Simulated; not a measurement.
**InGaN2: symmetry broken, then relaxed**

Theory: DFT PBEsol, scalar-relativistic, plane waves, PAW. Settings: plane waves to 420 eV, k-mesh 12×12×4 (Γ-centred), Gaussian smearing 0.03 eV. No spin polarisation. Energies are free energies at this smearing, counted from the undisturbed cell; pressure is positive in compression.

Zero of the scan (relaxed at this level; it needn't be the usual structure):

```xyz
8
Lattice="3.3536 0.0000 0.0000 -1.6768 2.9043 0.0000 0.0000 0.0000 10.9994" Properties=species:S:1:pos:R:3 pbc="T T T"
In    3.3536    0.0000    5.4838
In    3.3536    0.0000   10.9835
Ga    1.6768    0.9681    2.7274
Ga    1.6768    0.9681    8.2271
N     1.6768    0.9681    0.8030
N     1.6768    0.9681    6.3027
N     3.3536    0.0000    3.3139
N     3.3536    0.0000    8.8136
```

The atoms are displaced (Å, in the unstrained cell):

```csv
atom,ux,uy,uz
In1,-0.007,-0.007,0.015
In2,0.007,0.007,-0.015
Ga3,-0.025,0.001,-0.005
Ga4,0.025,-0.001,0.005
N5,0.029,-0.012,0.010
N6,-0.029,0.012,-0.010
N7,0.000,-0.026,-0.017
N8,0.000,0.026,0.017
```

Cell and atoms are then relaxed.

Q: Does the relaxation return to the undisturbed structure?

A: Yes (up to a choice of domain or origin): same space group and volume, and an energy 0.0 meV/atom from it. The disturbance itself cost 5.6 meV/atom. The final space group reads P3m1 (tolerance 0.05 Å) and the volume changes by -0.01 %.

Final structure:

```xyz
8
Lattice="3.3535 0.0000 0.0000 -1.6767 2.9043 0.0000 0.0000 0.0000 10.9988" Properties=species:S:1:pos:R:3 pbc="T T T"
In    1.6768    2.9043    5.4835
In    0.0001    0.0001   10.9828
Ga    1.6768    0.9682    2.7273
Ga    1.6768    0.9681    8.2266
N     1.6767    0.9682    0.8031
N     1.6768    0.9681    6.3024
N     0.0001    0.0000    3.3139
N     1.6768    2.9043    8.8131
```

The relaxation, step by step (energy from the first step; small jumps at an unchanged geometry come where the plane waves are selected anew for the new cell):

| step | ΔE (meV/atom) | largest force component (eV/Å) | pressure (GPa) |
| --- | --- | --- | --- |
| 1 | 0.0 | 0.571 | 0.14 |
| 2 | -4.4 | 0.174 | 0.09 |
| 3 | -5.6 | 0.025 | -0.06 |
| 4 | -5.6 | 0.002 | 0.01 |
| 5 | -5.6 | 0.002 | 0.01 |

Frames along the relaxation (Å, eV/Å):

```xyz
8
Lattice="3.354 0.000 0.000 -1.677 2.904 0.000 0.000 0.000 10.999" Properties=species:S:1:pos:R:3:forces:R:3 pbc="T T T" step=1
In   -0.007   -0.007    5.499   -0.232    0.235   -0.554
In    0.007    0.007   10.968    0.240   -0.216    0.571
Ga    1.651    0.969    2.723    0.227   -0.224    0.114
Ga    1.702    0.967    8.232   -0.268    0.210   -0.136
N     1.705    0.956    0.813   -0.309    0.229   -0.423
N     1.648    0.981    6.293    0.313   -0.256    0.447
N     0.000   -0.026    3.297   -0.172    0.244    0.383
N     0.000    0.026    8.830    0.201   -0.223   -0.403
8
Lattice="3.353 0.000 0.000 -1.676 2.904 0.000 -0.001 0.000 10.997" Properties=species:S:1:pos:R:3:forces:R:3 pbc="T T T" step=2
In    0.004   -0.005    5.476   -0.106    0.089    0.028
In   -0.004    0.003   10.987    0.100   -0.074    0.003
Ga    1.662    0.980    2.726    0.158   -0.170    0.045
Ga    1.690    0.957    8.227   -0.174    0.163   -0.079
N     1.681    0.966    0.809   -0.118    0.086   -0.098
N     1.671    0.971    6.294    0.123   -0.099    0.126
N     0.005   -0.008    3.308   -0.137    0.160    0.031
N    -0.005    0.008    8.819    0.155   -0.155   -0.056
8
Lattice="3.353 0.000 0.000 -1.677 2.904 0.000 0.000 0.000 11.004" Properties=species:S:1:pos:R:3:forces:R:3 pbc="T T T" step=3
In    0.000   -0.001    5.485   -0.004    0.002    0.006
In    0.000    0.002   10.988    0.000   -0.001   -0.001
Ga    1.677    0.969    2.728    0.001   -0.002   -0.001
Ga    1.677    0.968    8.231    0.000    0.002    0.006
N     1.676    0.969    0.804    0.000   -0.001   -0.009
N     1.677    0.968    6.307    0.003    0.000   -0.025
N     0.000    0.000    3.314   -0.001    0.002    0.021
N     0.000    0.000    8.817    0.000    0.000    0.004
8
Lattice="3.354 0.000 0.000 -1.677 2.904 0.000 0.000 0.000 10.999" Properties=species:S:1:pos:R:3:forces:R:3 pbc="T T T" step=4
In    0.000    0.000    5.483    0.000    0.000    0.001
In    0.000    0.000   10.983    0.000    0.000    0.002
Ga    1.677    0.968    2.727    0.000    0.000    0.001
Ga    1.677    0.968    8.227    0.000    0.000    0.001
N     1.677    0.968    0.803    0.000    0.000   -0.002
N     1.677    0.968    6.302    0.000    0.000   -0.001
N     0.000    0.000    3.314    0.000    0.000   -0.002
N     0.000    0.000    8.813    0.000    0.000    0.000
8
Lattice="3.354 0.000 0.000 -1.677 2.904 0.000 0.000 0.000 10.999" Properties=species:S:1:pos:R:3:forces:R:3 pbc="T T T" step=5
In    0.000    0.000    5.483    0.000    0.000    0.001
In    0.000    0.000   10.983    0.000    0.000    0.002
Ga    1.677    0.968    2.727    0.000    0.000    0.001
Ga    1.677    0.968    8.227    0.000    0.000    0.001
N     1.677    0.968    0.803    0.000    0.000   -0.002
N     1.677    0.968    6.302    0.000    0.000   -0.001
N     0.000    0.000    3.314    0.000    0.000   -0.002
N     0.000    0.000    8.813    0.000    0.000    0.000
```

Cost: 3 runs of about 9.6 core-minutes in all, on Oxide Virtual Turin-like Processor (Zen 5) (shared hosts).